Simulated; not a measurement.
LaC2

The computed numbers are results of r²SCAN, scalar-relativistic (no spin polarisation) in a plane-wave PAW code at 500 eV, Γ-centred 12×12×12 mesh, 0.05 eV Gaussian smearing; PAW files: the program's generated set soft_2.

```yaml
crystal:
  lattice:
    - [-2.00978, 2.42922, 2.71560]
    - [2.00978, -2.42922, 2.71560]
    - [2.00978, 2.42922, -2.71560]
  atoms:
    - { symbol: C, position: [0.63253, 0.50000, 0.13253] }
    - { symbol: C, position: [0.36747, 0.50000, 0.86747] }
    - { symbol: La, position: [0.00000, 0.00000, 0.00000] }
```

The chain of runs began from a structure of the Materials Project database, expanded in volume; all values here are this work's own. Such entries can be computed or ordered models and not known phases.

The cell above was scaled in volume, and shape and atoms were relaxed at each volume within its symmetry. Energies are counted from the cell above.

Cell and atoms are those of this level's equilibrium.

```tsv
V (Å³/atom)	ΔE (meV/atom)	P from the stress (GPa)
16.970	8.62	4.06
17.324	2.07	1.92
17.677	0.00	0.00
18.031	1.95	-1.73
18.385	7.52	-3.28
18.915	21.86	-5.32
```

Do the energies and the pressures agree? Compare −ΔE/ΔV between neighbouring points (1 meV/Å³ = 0.1602 GPa) with the mean of their pressures.

```json
{"interval (Å³/atom)": "16.97 to 17.32", "−ΔE/ΔV (GPa)": "3.0", "mean P (GPa)": "3.0"}
{"interval (Å³/atom)": "17.32 to 17.68", "−ΔE/ΔV (GPa)": "0.9", "mean P (GPa)": "1.0"}
{"interval (Å³/atom)": "17.68 to 18.03", "−ΔE/ΔV (GPa)": "-0.9", "mean P (GPa)": "-0.9"}
{"interval (Å³/atom)": "18.03 to 18.38", "−ΔE/ΔV (GPa)": "-2.5", "mean P (GPa)": "-2.5"}
{"interval (Å³/atom)": "18.38 to 18.91", "−ΔE/ΔV (GPa)": "-4.3", "mean P (GPa)": "-4.3"}
```
They differ by 0.03 GPa at most.

What do the two routes give for V0, B0 and B0′?

A third-order Birch–Murnaghan fit of the energies: V0 = 17.68 Å³/atom, B0 = 91 GPa, B0′ = 4.3. A polynomial of P in ln V, with B = −dP/d ln V at P = 0: V0 = 17.68 Å³/atom, B0 = 91 GPa, B0′ = 4.3.

B0·V0 = 91.1 GPa × 17.68 Å³ = 10.05 eV/atom sets the scale: near the minimum ΔE ≈ ½ B0 V0 x², with x = V/V0 − 1, and a pressure of 0.9 GPa squeezes the volume by about 1 %. At the ends of the curve: x = −4.0 % predicts 8.0 meV/atom and the run gives 8.6; x = +7.0 % predicts 24.7 meV/atom and the run gives 21.9. Compression costs more and expansion less than the parabola says, since the crystal stiffens as it shrinks; B0′ measures that.

These numbers lack spin–orbit coupling. The cell is a metal with an odd number of electrons, and spin polarisation wasn't tried.

The equation of state describes an orthorhombic dicarbide built from C₂ pairs, not extended carbon chains. Its moderate stiffness, with B0 = 91 GPa, probably reflects the La–C₂ framework: squeezing the contacts between lanthanum and the pairs costs far less than shortening the strong C–C bonds. In the usual picture, trivalent lanthanum supplies one electron more than an acetylide dianion needs. That electron enters states of mixed La 5d and C₂ π* character, which accounts for the metallicity and weakens the C–C bond relative to a triple bond.

The cell differs from the familiar tetragonal form of LaC₂, in which the pairs lie along the fourfold axis. Here they lie perpendicular to the short La–C₂–La axis, an orientation inherited from the starting structure and held by the symmetry-constrained relaxation. The smooth curve therefore establishes a minimum against volume change and the allowed relaxations, but not a preference for this arrangement over the tetragonal one. The fitted volume and bulk modulus belong to this polymorph and are no direct test against measurements on the tetragonal phase.

Wall times with 3 atoms in the input, where recorded: r2SCAN fixed-volume relaxation (5 runs), 52 to 80 s each; r2SCAN single point, 61 s. They ran on 2 threads of Intel Xeon Platinum 8375C (Ice Lake). Launch command: `dft run input.yaml --threads 2 --pin off --max-ram 3072MiB --backend cpu --events-out ev --progress --plain --runs-dir out`. The times give a sense of scale, and aren't a controlled comparison. The hosts were shared, and the program was a development build.
